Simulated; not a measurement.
# YbTl3

```
CELL_PARAMETERS angstrom
4.61300 0.00000 0.00000
0.00000 4.61300 0.00000
0.00000 0.00000 4.61300
ATOMIC_POSITIONS crystal
Yb 0.00000 0.00000 0.00000
Tl 0.00000 0.50000 0.50000
Tl 0.50000 0.00000 0.50000
Tl 0.50000 0.50000 0.00000
```

Atom numbers follow the list: Yb1, Tl2, Tl3, Tl4.

The geometry is COD entry 1527560, unchecked; take it as a test cell.

Semilocal functionals without a Hubbard term describe localised f shells poorly; where the shell is localised, the real material differs.

Spin–orbit coupling is left out, though it moves levels of the heavy atoms by tenths of an eV or more.

Levels of theory: DFT, PBE, all-electron LAPW, scalar-relativistic; DFT, PBE, PAW with the program's default frozen-core files, scalar-relativistic.

For LAPW: a Γ-centred 7×7×7 k mesh, Fermi–Dirac smearing of 0.08 eV, basis error target 1 meV/atom, no spin polarisation. PAW takes a cutoff of 420 eV at this cell. The runs share mesh, smearing and spin set-up. Values come from LAPW unless marked.

- Löwdin charges (with 0.03 e of the cell spilling out of the atomic basis, so their sizes and signs hang on that basis): Yb1 -0.09, Tl2 0.04 e
- Band gap: none: with an odd electron count and no spin polarisation the bands can't all be full, a metal in this set-up (spin order or a larger cell could open a gap)
- Density of states at the Fermi level (0.2 eV bin): 3.56 states/eV per cell
- Volume per atom: 24.54 Å³

Problem. Predict this quantity. Pressure at this cell.

Solution. 7.34 GPa.

Problem. Bader charges (from the PAW run): what does the calculation give?

Solution. Yb1 +1.24, Tl2 -0.41 e.

Of two timed runs behind this (inputs of 4 atoms), the shorter needed 20 s of wall time and the longer 88 s, on one thread (processor not recorded). The program was a development build.
